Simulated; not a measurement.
**Compressing ScPd₃: a fit and a missing row**

ScPd₃, Pm-3m, a = 4.008 Å. The structure is a COD entry; whether it is the stable form wasn't checked. The program: PBE, PAW, 420 eV, Γ-centred 10×10×10 mesh on 4 atoms, Gaussian smearing 0.10 eV; no spin polarisation. Symmetry fixes shape and atoms, so the cell is only scaled; pressure is positive in compression.

```tsv
V (Å³/atom)	P (GPa)
14.160	?
14.643	17.20
15.125	10.41
15.608	4.74
16.091	0.00
16.574	-3.97
17.056	-7.30
17.700	-10.90
```

**Question.** Take V0 = 16.091 Å³/atom, fit the third-order Birch–Murnaghan form to the other rows, and predict the missing pressure.

**Answer.** With the Eulerian strain f = ½[(V0/V)^(2/3) − 1] and y = P/[3f(1 + 2f)^(5/2)], the form is the line y = B0 + 1.5 B0 (B0′ − 4) f. Rows (f, y): 0.03244, 151.0; 0.02107, 148.5; 0.01026, 146.4; -0.00976, 142.4; -0.01904, 140.8; -0.03078, 138.4. Means f = 0.0006983, y = 144.58; Σ(Δf)² = 0.003004, ΣΔfΔy = 0.5930; the slope is their ratio. y = 144.4 + 197.4 f GPa, so B0 = 144.4 GPa and B0′ = 4 + 2 × (197.4)/(3 × 144.4) = 4.91. At V = 14.160, f = 0.04448, y = 153.18 and P = 25.29 GPa. The run gave 25.32 GPa, so the fit is 0.03 GPa too low, a small miss on the scale of the series.

Wall time of the runs with 4 atoms in the input, where recorded: PBE single point (7 runs), 6.2 to 7.4 s each; PBE cell relaxation, 42 s. They ran on one thread (processor not recorded). The times give a sense of scale, and aren't a controlled comparison. The program was a development build.
